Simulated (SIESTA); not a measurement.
TaNbCN:

```
Ta Nb N C
1.0
     1.58245    0.91363    5.19178
    -1.58245    0.91363    5.19178
     0.00000   -1.82726    5.19178
Ta Nb N C
1 1 1 1
Direct
  0.25590 0.25590 0.25590
  0.74245 0.74245 0.74245
  0.50393 0.50393 0.50393
  0.99772 0.99772 0.99772
```

The cell comes from a database or a generator and needn't be the stable form of this composition.

* Program: SIESTA 5.4.2
* Task: single point
* Functional: PBEsol
* Potentials or basis: PseudoDojo 0.4 standard (PBEsol files)
* Basis: DZP (energy shift 0.003 Ry; two zetas on semicore shells)
* Grid cutoff: 800 Ry
* Energy shift: 0.003 Ry
* k mesh: 10 × 10 × 10
* Occupations: fermi-dirac, width 0.05 eV
* Spin: no spin polarisation

On this cell: pressure -6.7 GPa; largest force 0.215 eV/Å; band gap on the k mesh none (metal or under the smearing width).

The same run follows on a disturbed copy (atoms moved at random, drawn with an rms of 0.05 Å):

```
CELL_PARAMETERS angstrom
1.58245 0.91363 5.19178
-1.58245 0.91363 5.19178
0.00000 -1.82726 5.19178
ATOMIC_POSITIONS crystal
Ta 0.25117 0.25842 0.26026
Nb 0.75578 0.72127 0.74980
N 0.49260 0.51525 0.50291
C 0.01192 0.99867 0.98067
```

**Question.** What does the disturbed cell give?

**Answer.** The energy (extrapolated to zero smearing) moves by +15.7 meV/atom; pressure -5.7 GPa; largest force 1.266 eV/Å; band gap on the k mesh none (metal or under the smearing width).

Forces on the atoms (eV/Å):
```
Ta   0.201  0.568 -0.510
Nb  -0.482  0.584  0.264
N    0.377  0.045 -0.152
C   -0.096 -1.198  0.399
```

Stress tensor (GPa, compression positive):
```
-5.87 -1.15 -3.15
-1.15 -5.75  0.13
-3.15  0.13 -5.37
```

Caveats: short orbitals over semicore shells can move pressures by several GPa; the basis of atomic orbitals isn't converged, which shifts pressures, moduli and gaps.

Timing: of two timed runs behind this (PBEsol single point; inputs of 4 atoms), the shorter needed 8.6 min of wall time and the longer 9 min, on one thread of Intel Xeon Platinum 8488C (Sapphire Rapids). Launch command of the longer: `siesta TaNbCN.fdf > TaNbCN.out 2>&1`. The hosts were shared, so the times are rough.
